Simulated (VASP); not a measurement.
The system is LaSi3Ir.

```
Ir La Si
1.0
    -2.13900    2.13900    4.91500
     2.13900   -2.13900    4.91500
     2.13900    2.13900   -4.91500
Ir La Si
1 1 3
Direct
  0.65530 0.65530 0.00000
  0.00000 0.00000 0.00000
  0.41120 0.41120 0.00000
  0.26150 0.76150 0.50000
  0.76150 0.26150 0.50000
```

```yaml
Program: VASP 6.6.1
Task: relaxation of cell and atoms
Functional: PBE
Dispersion: D4
Potentials_or_basis: VASP PAW PBE potentials, release 64 (Ir, La, Si)
Cutoff: 600 eV
k_mesh: 7 × 7 × 7
Occupations: fermi-dirac, width 0.05 eV
Spin: no spin polarisation
```

At the start: pressure -1.8 GPa; volume 17.99 Å³/atom.

Problem. How do energy, volume and symmetry change on relaxing?

Solution. Over 14 steps the energy falls by 4.3 meV/atom and the volume is 17.68 Å³/atom (-1.7 %); space group I4mm (No. 107, to 0.05 Å).

The path:
```tsv
step	energy change (eV)	largest force (eV/Å)	pressure (GPa)	volume (Å³)
1	0.0000	0.4757	-1.83	89.95
2	-0.0107	0.2348	2.14	87.30
3	-0.0164	0.2265	0.60	88.26
4	-0.0210	0.0887	-0.17	88.51
5	-0.0211	0.0711	-0.10	88.49
6	-0.0216	0.0237	-0.02	88.40
7	-0.0216	0.0116	-0.03	88.41
8	-0.0216	0.0094	-0.02	88.41
9	-0.0216	0.0057	0.01	88.38
10	-0.0216	0.0024	0.03	88.37
11	-0.0216	0.0060	0.04	88.37
12	-0.0216	0.0069	0.03	88.38
13	-0.0216	0.0052	0.00	88.40
14	-0.0216	0.0030	0.00	88.39
```

Final structure:
```yaml
crystal:
  lattice:
    - [-2.12289, 2.12289, 4.90332]
    - [2.12289, -2.12289, 4.90332]
    - [2.12289, 2.12289, -4.90332]
  atoms:
    - { symbol: Ir, position: [0.65246, 0.65246, 0.00000] }
    - { symbol: La, position: [0.99937, 0.99937, 0.00000] }
    - { symbol: Si, position: [0.41064, 0.41064, 0.00000] }
    - { symbol: Si, position: [0.26351, 0.76351, 0.50000] }
    - { symbol: Si, position: [0.76351, 0.26351, 0.50000] }
```

Caveat: pairwise dispersion overbinds metals, which lowers pressure and volume.

Run time: the PBE+D4 cell relaxation behind this (5 atoms in its input) needed 17 min on one MPI rank of AMD EPYC 7R43 (Zen 3). The command was `mpirun -np 1 vasp_std > vasp.out`. The host was shared with other jobs, which can slow a run.
